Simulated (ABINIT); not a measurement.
# ZrO2 (P-1) in ABINIT: notebook

The runs below take ZrO2 through band structure, with PBE, LDA, PBEsol.

Program: ABINIT 10.8.3 (patched build). These are calculated values, not measurements. Logs are shortened: lines on timing, memory, paths and dates and some standing lists are left out, and cuts for length are marked. The log counts tension as positive stress, the text compression.

## Step 1: Starting point

The typed cell holds 9 atoms: a = 5.421 Å, b = 5.426 Å, c = 5.743 Å, α = 107.33°, β = 107.32°, γ = 110.93°.

The cell comes from a database or a generator and needn't be the stable form of this composition.

## Step 2: Band structure, PBE

Input file run.abi:

```
# Datasets: ground state, then fixed potential
ndtset 2

# Pseudopotentials
pp_dirpath "./"
pseudos "Zr.GGA_PBE-JTH.xml, O.GGA_PBE-JTH.xml"

# Structure
acell 5.4206002078 5.4263099711 5.7429819608 Angstrom
rprim
     1.0000000000     0.0000000000     0.0000000000
    -0.3571611102     0.9340427942     0.0000000000
    -0.2977402234    -0.4328440473     0.8508800092
ntypat 2
znucl 40 8
natom 9
typat 1 1 1 2 2 2 2 2 2
xred
     0.5000000000     0.0000000000     0.0000000000
     0.6825390900     0.8171148100     0.4996640800
     0.3174609100     0.1828851900     0.5003359200
     0.3264416600     0.8266123100     0.2304471500
     0.8739744400     0.0316541100     0.2855448000
     0.4645998700     0.6253270700     0.7121068200
     0.1260255600     0.9683458900     0.7144552000
     0.5354001300     0.3746729300     0.2878931800
     0.6735583400     0.1733876900     0.7695528500
chkprim 0
chksymtnons 0
tolsym 1.0e-6

# Plane-wave basis
ecut 625.861884 eV
pawecutdg 45.0
pawxcdev 0

# Exchange and correlation
ixc 11

# Bands and occupations
occopt 3
tsmear 0.05 eV

# SCF cycle
nstep 100

# Output
iomode 3
prtwf 0
prteig 0
prtebands 0
enunit 1
prtden1 1
prtvha1 1
prtvclmb1 1
prtpot1 1

# Dataset 1
kptopt1 1
ngkpt1 4 4 4
nshiftk1 1
shiftk1 0.0 0.0 0.0
nband1 44
tolvrs1 1.0e-9

# Dataset 2: bands along X-G-Y
iscf2 -2
getden2 1
nband2 50
nbdbuf2 4
tolwfr2 1.0e-11
kptopt2 -2
ndivsm2 5
prteig2 1
prtvol2 -3
kptbounds2
    -0.5000000000     0.0000000000     0.0000000000
     0.0000000000     0.0000000000     0.0000000000
     0.0000000000     0.0000000000     0.5000000000
```

Potentials or basis: JTH PAW PBE v2.0.

Launch:

```sh
> abinit run.abi > log 2>&1
```

run.abo:

```text
.Version 10.8.3 of ABINIT
 DATASET    1 : space group P-1 (#  2); Bravais aP (primitive triclinic)
================================================================================
 Values of the parameters that define the memory need for DATASET  1.
     intxc =       0    ionmov =       0      iscf =      17    lmnmax =      18
     lnmax =       6     mgfft =      48  mpssoang =       3    mqgrid =    3001
     natom =       9  nloc_mem =       2    nspden =       1   nspinor =       1
    nsppol =       1      nsym =       2    n1xccc =       1    ntypat =       2
    occopt =       3   xclevel =       2
       mpw =        4791          nfft =      110592          nkpt =          36
 PAW method is used; the additional fine FFT grid is defined by:
   mgfftf=        72    nfftf =    294912
================================================================================
================================================================================

 DATASET    2 : space group P-1 (#  2); Bravais aP (primitive triclinic)
================================================================================
 Values of the parameters that define the memory need for DATASET  2.
     intxc =       0    ionmov =       0      iscf =      -2    lmnmax =      18
     lnmax =       6     mgfft =      48  mpssoang =       3    mqgrid =    3001
     natom =       9  nloc_mem =       2    nspden =       1   nspinor =       1
    nsppol =       1      nsym =       2    n1xccc =       1    ntypat =       2
    occopt =       3   xclevel =       2
       mpw =        4776          nfft =      110592          nkpt =          11
 PAW method is used; the additional fine FFT grid is defined by:
   mgfftf=        72    nfftf =    294912
================================================================================
================================================================================

--------------------------------------------------------------------------------
------------- Echo of variables that govern the present computation ------------
--------------------------------------------------------------------------------
 -outvars: echo values of preprocessed input variables --------
            acell      1.0243449831E+01  1.0254239720E+01  1.0852663052E+01 Bohr
              amu      9.12240000E+01  1.59994000E+01
          chkprim           0
      chksymtnons           0
             ecut      2.30000000E+01 Hartree
           enunit           1
           getden1          0
           getden2          1
             iscf1         17
             iscf2         -2
              ixc          11
           jdtset        1    2
           kptopt1          1
           kptopt2         -2
         kptrlatt        4    0    0      0    4    0      0    0    4
          kptrlen1     4.09737993E+01
          kptrlen2     3.00000000E+01
            natom           9
            nband1         44
            nband2         50
           nbdbuf1          0
           nbdbuf2          4
           ndtset           2
           ndivsm1          0
           ndivsm2          5
            ngfft          48      48      48
          ngfftdg          64      64      72
             nkpt1         36
             nkpt2         11
            nstep         100
             nsym           2
           ntypat           2
           occopt           3
        pawecutdg      4.50000000E+01 Hartree
         pawxcdev           0
        prtebands           0
           prteig1          0
           prteig2          1
           prtpot1          1
           prtpot2          0
         prtvclmb1          1
         prtvclmb2          0
           prtvha1          1
           prtvha2          0
           prtvol1          0
           prtvol2         -3
            prtwf           0
            rprim      1.0000000000E+00  0.0000000000E+00  0.0000000000E+00
                      -3.5716111020E-01  9.3404279420E-01  0.0000000000E+00
[... 549 lines left out ...]
xred      :
- [  5.0000E-01,   0.0000E+00,   0.0000E+00, Zr]
- [  6.8254E-01,   8.1711E-01,   4.9966E-01, Zr]
- [  3.1746E-01,   1.8289E-01,   5.0034E-01, Zr]
- [  3.2644E-01,   8.2661E-01,   2.3045E-01,  O]
- [  8.7397E-01,   3.1654E-02,   2.8554E-01,  O]
- [  4.6460E-01,   6.2533E-01,   7.1211E-01,  O]
- [  1.2603E-01,   9.6835E-01,   7.1446E-01,  O]
- [  5.3540E-01,   3.7467E-01,   2.8789E-01,  O]
- [  6.7356E-01,   1.7339E-01,   7.6955E-01,  O]
cartesian_forces: null
force_length_stats: {min: null, max: null, mean: null, }
...

 Integrated electronic density in atomic spheres:
 ------------------------------------------------
 Atom  Sphere_radius  Integrated_density
    1        2.22030          8.94004449
    2        2.22030          8.97394599
    3        2.22030          8.97394599
    4        1.41465          4.59696743
    5        1.41465          4.60618359
    6        1.41465          4.59796862
    7        1.41465          4.60618359
    8        1.41465          4.59796862
    9        1.41465          4.59696743

================================================================================

 ----iterations are completed or convergence reached----

 Mean square residual over all n,k,spin=   50.932E-13; max=  99.721E-13
 reduced coordinates (array xred) for    9 atoms
       0.500000000000      0.000000000000      0.000000000000
       0.682539090000      0.817114810000      0.499664080000
       0.317460910000      0.182885190000      0.500335920000
       0.326441660000      0.826612310000      0.230447150000
       0.873974440000      0.031654110000      0.285544800000
       0.464599870000      0.625327070000      0.712106820000
       0.126025560000      0.968345890000      0.714455200000
       0.535400130000      0.374672930000      0.287893180000
       0.673558340000      0.173387690000      0.769552850000

 cartesian coordinates (angstrom) at end:
    1      2.71030010390000     0.00000000000000     0.00000000000000
    2      1.26176440081423     2.89939664053168     2.44165276899689
    3      0.51085218142760    -0.31680646841368     2.44493577464405
    4     -0.22656565942029     3.61675745632311     1.12610040310470
    5      4.18786041718659    -0.54937583320131     1.39533994837624
    6      0.08884109336461     1.39924509289037     3.47977302846058
    7     -2.41524383494476     3.13196600531932     3.49124859526469
    8      1.68377548887722     1.18334507922763     1.40681551518036
    9      1.99918224166212    -1.03416728420510     3.76048814053623
 length scales= 10.243449830781 10.254239719662 10.852663051941 bohr
              =  5.420600207800  5.426309971100  5.742981960800 angstroms
 Eigenvalues (   eV  ) for nkpt=  11  k points:
 kpt#   1, nband= 50, wtk=  1.00000, kpt= -0.5000  0.0000  0.0000 (reduced coord)
 -43.09194  -42.97304  -42.95703  -21.72187  -21.53428  -21.43533  -21.31726  -21.16259
 -21.14462  -21.12342  -20.96681  -20.88811  -12.18904  -11.94737  -11.70401  -11.34692
 -11.22597  -11.05810    0.25195    0.45272    0.81335    0.99209    1.15630    1.40727
   1.46258    2.01095    2.28997    2.41040    2.41268    2.78049    2.92383    3.14163
   3.33589    3.60140    3.73070    3.76870    8.79470    8.93425    9.24278    9.42914
   9.70368    9.78807   10.11583   10.25165   10.46293   11.79832   12.28089   12.38762
  12.55490   13.71158
 kpt#   2, nband= 50, wtk=  1.00000, kpt= -0.4000  0.0000  0.0000 (reduced coord)
 -43.09232  -42.97652  -42.95316  -21.72571  -21.53094  -21.44395  -21.32059  -21.18580
 -21.14661  -21.08529  -20.96707  -20.88605  -12.23482  -11.93650  -11.67287  -11.36625
 -11.21606  -11.04638    0.25796    0.47372    0.75115    0.92766    1.14887    1.45936
   1.49608    2.00785    2.16303    2.34363    2.59529    2.79964    2.94988    3.07652
   3.45241    3.55591    3.72347    3.79844    8.80555    8.93609    9.27407    9.36627
   9.63315    9.83940   10.10532   10.32359   10.44948   11.56889   12.27876   12.40396
  12.80531   13.29683
 kpt#   3, nband= 50, wtk=  1.00000, kpt= -0.3000  0.0000  0.0000 (reduced coord)
[... 57 lines left out ...]
 -21.12531  -21.04447  -20.98356  -20.89577  -12.06950  -11.99658  -11.86659  -11.43435
 -11.08503  -11.06164    0.35501    0.56051    0.82521    0.97278    1.24581    1.26588
   1.68245    1.72183    1.93853    2.20515    2.72959    2.77716    2.83992    3.23624
   3.36682    3.55554    3.72550    4.01818    8.84801    9.12708    9.29420    9.48725
   9.77906    9.80895   10.01707   10.10154   10.41195   11.57722   12.10271   12.52547
  12.65544   13.24629
 kpt#  11, nband= 50, wtk=  1.00000, kpt=  0.0000  0.0000  0.5000 (reduced coord)
 -43.08346  -43.00390  -42.93465  -21.68444  -21.68228  -21.35049  -21.30098  -21.20569
 -21.12918  -21.04145  -20.98762  -20.89993  -12.02044  -11.94471  -11.88693  -11.55894
 -11.06517  -11.04010    0.31888    0.56267    0.88080    0.98600    1.38041    1.44025
   1.58086    1.67350    1.88167    2.00002    2.72923    2.84005    2.85303    3.25639
   3.35911    3.45514    3.79123    4.00430    8.79751    9.10068    9.40414    9.46813
   9.80716    9.90161    9.94494   10.13743   10.32262   11.80997   12.12355   12.35286
  12.69447   13.02075

== END DATASET(S) ==============================================================
================================================================================

 -outvars: echo values of variables after computation  --------
            acell      1.0243449831E+01  1.0254239720E+01  1.0852663052E+01 Bohr
           etotal1    -2.4007474161E+02
            fcart1     2.4093381611E-20  2.4093381611E-20 -0.0000000000E+00
                      -4.9773405599E-04  1.4801683967E-04  1.1688192511E-05
                       4.9773405599E-04 -1.4801683967E-04 -1.1688192511E-05
                      -1.1181513295E-03 -1.5974110056E-03 -1.6706994335E-03
                       7.5425077653E-04  7.0113338052E-04 -4.4136701522E-04
                      -1.2475446310E-04 -9.3473869091E-04  5.8777442179E-04
                      -7.5425077653E-04 -7.0113338052E-04  4.4136701522E-04
                       1.2475446310E-04  9.3473869091E-04 -5.8777442179E-04
                       1.1181513295E-03  1.5974110056E-03  1.6706994335E-03
            rprim      1.0000000000E+00  0.0000000000E+00  0.0000000000E+00
                      -3.5716111020E-01  9.3404279420E-01  0.0000000000E+00
                      -2.9774022340E-01 -4.3284404730E-01  8.5088000920E-01
           strten1    -6.2370413044E-05 -6.2209663132E-05 -6.2497335541E-05
                      -1.0437480370E-06 -1.5290988938E-06 -2.1411582864E-06
           xangst      2.7103001039E+00  0.0000000000E+00  0.0000000000E+00
                       1.2617644008E+00  2.8993966405E+00  2.4416527690E+00
                       5.1085218143E-01 -3.1680646841E-01  2.4449357746E+00
                      -2.2656565942E-01  3.6167574563E+00  1.1261004031E+00
                       4.1878604172E+00 -5.4937583320E-01  1.3953399484E+00
                       8.8841093365E-02  1.3992450929E+00  3.4797730285E+00
                      -2.4152438349E+00  3.1319660053E+00  3.4912485953E+00
                       1.6837754889E+00  1.1833450792E+00  1.4068155152E+00
                       1.9991822417E+00 -1.0341672842E+00  3.7604881405E+00
             xred      5.0000000000E-01  0.0000000000E+00  0.0000000000E+00
                       6.8253909000E-01  8.1711481000E-01  4.9966408000E-01
                       3.1746091000E-01  1.8288519000E-01  5.0033592000E-01
                       3.2644166000E-01  8.2661231000E-01  2.3044715000E-01
                       8.7397444000E-01  3.1654110000E-02  2.8554480000E-01
                       4.6459987000E-01  6.2532707000E-01  7.1210682000E-01
                       1.2602556000E-01  9.6834589000E-01  7.1445520000E-01
                       5.3540013000E-01  3.7467293000E-01  2.8789318000E-01
                       6.7355834000E-01  1.7338769000E-01  7.6955285000E-01
 Calculation completed.
```

Wall time 21 min (1 thread of Intel Xeon at 2.50GHz (Skylake/Cascade Lake), shared host); peak memory 0.4 GiB.

What came out:

```yaml
Free_energy: -6532.7665 eV
Pressure: 1.8 GPa
Largest_force: 0.132 eV/Å
Band_gap_on_the_k_mesh: 4.06 eV, indirect (least direct gap 4.45 eV)
Band_gap_along_the_path: 4.51 eV, direct
Valence_electrons_inside_the_program's_atomic_spheres: Zr 8.94, 8.97; O 4.60, 4.61
```

Forces on the atoms (eV/Å):
```
Zr   0.000  0.000  0.000
Zr  -0.026  0.008  0.001
Zr   0.026 -0.008 -0.001
O   -0.057 -0.082 -0.086
O    0.039  0.036 -0.023
O   -0.006 -0.048  0.030
O   -0.039 -0.036  0.023
O    0.006  0.048 -0.030
O    0.057  0.082  0.086
```

Levels at the corners of the path, in eV from the valence-band top:
```
point  band 34  band 35  band 36  band 37  band 38  band 39
    X    -0.55    -0.42    -0.38     4.64     4.78     5.09
    Γ    -0.40    -0.07     0.00     4.51     4.94     5.17
    Y    -0.70    -0.36    -0.15     4.65     4.95     5.25
```

## Step 3: Band structure, LDA

run.abi, as its differences from that of step 2:

```diff
@@ -1,10 +1,7 @@
-# Datasets: ground state, then fixed potential
 ndtset 2
 
-# Pseudopotentials
 pp_dirpath "./"
-pseudos "Zr.GGA_PBE-JTH.xml, O.GGA_PBE-JTH.xml"
+pseudos "Zr.LDA_PW-JTH.xml, O.LDA_PW-JTH.xml"
 
-# Structure
-acell 5.4206002078 5.4263099711 5.7429819608 Angstrom
+acell 10.2434498238 10.2542397127 10.8526630446
 rprim
@@ -31,11 +28,7 @@
 
-# Plane-wave basis
-ecut 625.861884 eV
+ecut 23.0
 pawecutdg 45.0
-pawxcdev 0
 
-# Exchange and correlation
-ixc 11
+ixc 7
 
-# Bands and occupations
 occopt 3
@@ -43,6 +36,4 @@
 
-# SCF cycle
 nstep 100
 
-# Output
 iomode 3
@@ -53,7 +44,3 @@
 prtden1 1
-prtvha1 1
-prtvclmb1 1
-prtpot1 1
 
-# Dataset 1
 kptopt1 1
@@ -65,3 +52,2 @@
 
-# Dataset 2: bands along X-G-Y
 iscf2 -2
@@ -72,3 +58,3 @@
 kptopt2 -2
-ndivsm2 5
+ndivsm2 8
 prteig2 1
```

Potentials or basis: JTH PAW LDA v2.0.

Launch:

```sh
> abinit run.abi > log 2>&1
```

It took 9.7 min on 1 thread of Arm Neoverse V2, shared host; peak memory 0.32 GiB.

The run converged. Its results:

```yaml
Free_energy: -6546.6045 eV
Pressure: -6.6 GPa
Largest_force: 0.442 eV/Å
Band_gap_on_the_k_mesh: 3.96 eV, indirect (least direct gap 4.35 eV)
Band_gap_along_the_path: 4.41 eV, direct
Valence_electrons_inside_the_program's_atomic_spheres: Zr 8.95, 8.98; O 4.57, 4.58
```

Forces on the atoms (eV/Å):
```
Zr   0.000  0.000  0.000
Zr  -0.123  0.076  0.001
Zr   0.123 -0.076 -0.001
O    0.215  0.313  0.227
O   -0.060 -0.103  0.107
O    0.096  0.091 -0.092
O    0.060  0.103 -0.107
O   -0.096 -0.091  0.092
O   -0.215 -0.313 -0.227
```

Stress tensor (GPa, compression positive):
```
-6.71  0.27  0.38
 0.27 -6.56  0.52
 0.38  0.52 -6.56
```

Levels at the corners of the path, in eV from the valence-band top:
| point | band 32 | band 33 | band 34 | band 35 | band 36 | band 37 | band 38 | band 39 | band 40 | band 41 |
| --- | --- | --- | --- | --- | --- | --- | --- | --- | --- | --- |
| X | -1.03 | -0.83 | -0.55 | -0.43 | -0.39 | 4.55 | 4.70 | 5.01 | 5.19 | 5.48 |
| Γ | -0.95 | -0.50 | -0.41 | -0.07 | 0.00 | 4.41 | 4.80 | 5.11 | 5.26 | 5.43 |
| Y | -0.91 | -0.79 | -0.71 | -0.36 | -0.15 | 4.55 | 4.85 | 5.19 | 5.22 | 5.60 |

[end of part 1 of 2]
